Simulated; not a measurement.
A run of the program is set up as follows.

The input input.yaml:

```yaml
crystal:
  lattice:
    - [2.684, 0.0, 0.0]
    - [0.0, 2.684, 0.0]
    - [0.0, 0.0, 5.128]
  atoms:
    - { symbol: Fe, position: [0.0, 0.0, 0.0], spin: 3.0 }
    - { symbol: Si, position: [0.5, 0.5, 0.73] }
    - { symbol: Si, position: [0.5, 0.5, 0.27] }
kpoints:
  mp_grid: { grid: [10, 10, 5] }
  band_path:
    path:
      - [0.0, 0.0, 0.0]
      - [0.0, 0.5, 0.0]
      - [0.5, 0.5, 0.0]
      - [0.0, 0.0, 0.0]
      - [0.0, 0.0, 0.5]
      - [0.0, 0.5, 0.5]
      - [0.5, 0.5, 0.5]
      - [0.0, 0.0, 0.5]
    npoints: 12
scf:
  occupations: { method: fermi_dirac, width: 0.05 }
hamiltonian:
  xc: r2scan
  pseudopotentials: { kind: all_electron, lapw: { basis_error: 0.002 } }
magnetization:
  spin_polarized: true
output:
  forces: true
  stress: true
  eigenvalues: true
```

Potentials or basis: all-electron LAPW, scalar-relativistic.

The run is started by

```bash
$ dft run input.yaml --threads 4 --pin off --max-ram 12288MiB --backend cpu --events-out ev --progress --plain --runs-dir out
```

Q: What does it give for the site moments?

A: Fe +0.19; Si -0.01 μB.

Q: Predict the pressure.

A: -1.0 GPa.

Forces in eV/Å, atoms in the order of the input:
```
Fe   0.000  0.000  0.000
Si   0.000  0.000 -0.136
Si   0.000  0.000  0.136
```

Caveat: the starting moments weren't kept.

Run time: a run of the r2SCAN band structure behind this (3 atoms in its input) took 14 s of wall time on 4 threads of Intel Xeon 6975P-C (Granite Rapids), with a peak memory of 0.69 GiB. The host was shared with other jobs. The program was a development build.
